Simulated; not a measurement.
**CrAgO2: the effect of functional**

The system is CrAgO2.

```xyz
4
Lattice="1.5024 0.8674 6.2109 -1.5024 0.8674 6.2109 0.0000 -1.7348 6.2109" Properties=species:S:1:pos:R:3 pbc="T T T"
Ag    0.0000    0.0000    0.0000
Cr    0.0000    0.0000    9.3163
O     0.0000    0.0000   16.5476
O     0.0000    0.0000    2.0850
```

The cell isn't the ideal one: volume scaled by 1.02.

Alike in all runs:

```yaml
Program: an electronic-structure code
Task: single point
Potentials_or_basis: all-electron LAPW, scalar-relativistic
Basis_error_allowed: 0.002 eV/atom
k_mesh: 10 × 10 × 10
Occupations: fermi-dirac, width 0.05 eV
Spin: collinear spin, ferromagnetic start
Starting_moments: "[0.0, 3.0, 0.0, 0.0] μB"
```

| functional | cutoff | gap on the mesh (eV) | pressure (GPa) | largest force (eV/Å) |
| --- | --- | --- | --- | --- |
| LDA | 367 eV (chosen from the basis error) | 0.34 | -12.5 | 0.83 |
| PBEsol | 368 eV (chosen from the basis error) | 0.50 | -6.5 | 0.74 |
| r2SCAN | 368 eV (chosen from the basis error) | ? | ? | ? |

Question: What does the run with functional r2SCAN give?

Answer: gap on the mesh 1.46 eV; pressure -3.2 GPa; largest force 0.65 eV/Å.

Caveats: a cell with one magnetic atom can't hold antiferromagnetic order, which such compounds often take.

A k mesh can miss the band edges.

Wall times with 4 atoms in the input: LDA single point, 59 s; PBEsol single point, 60 s; r2SCAN single point, 77 s. They ran on 4 threads of Intel Xeon at 2.7 GHz. Launch command: `dft run input.yaml --threads 4 --pin off --max-ram 12288MiB --backend cpu --events-out ev --progress --plain --runs-dir out`. Each time covers all that its run computed. The hosts were shared, and the program was a development build.
